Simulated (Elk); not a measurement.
The system is HgI2.

```
Hg I
1.0
     2.36680   -3.70415    0.00000
     2.36680    3.70415    0.00000
     0.00000    0.00000   13.94300
Hg I
2 4
Direct
  0.34140 0.65860 0.50390
  0.65860 0.34140 0.00390
  0.59310 0.40690 0.37110
  0.40690 0.59310 0.87110
  0.08940 0.91060 0.63680
  0.91060 0.08940 0.13680
```

Base run:

```yaml
Program: Elk 11.2.3 (patched build)
Functional: TB-mBJ
Potentials_or_basis: APW+lo
rgkmax: 8
k_mesh: 7 × 7 × 2
Occupations: fermi-dirac, width 0.05 eV
Spin: no spin polarisation
```

Its results: band gap on the k mesh 2.78 eV, indirect (least direct gap 2.92 eV).

Problem. The run is repeated on the same cell with these changes: functional from TB-mBJ to PBEsol. What comes out?

Solution. Band gap on the k mesh 2.03 eV, indirect (least direct gap 2.19 eV).

Caveats: spin-orbit coupling is left out, which moves the levels of the heavy elements; some core charge leaks from the spheres; this is a model potential without an energy functional, so only levels have meaning (some runs).

A k mesh can miss the band edges.

Wall-clock times with 6 atoms in the input: PBEsol band structure, 5 min; TB-mBJ band structure, 20 min. They ran on 8 threads of Arm Neoverse V1. Launch command: `OMP_NUM_THREADS=8 elk`. The times give a sense of scale, and aren't a controlled comparison. The hosts were shared with other jobs, which can slow a run.
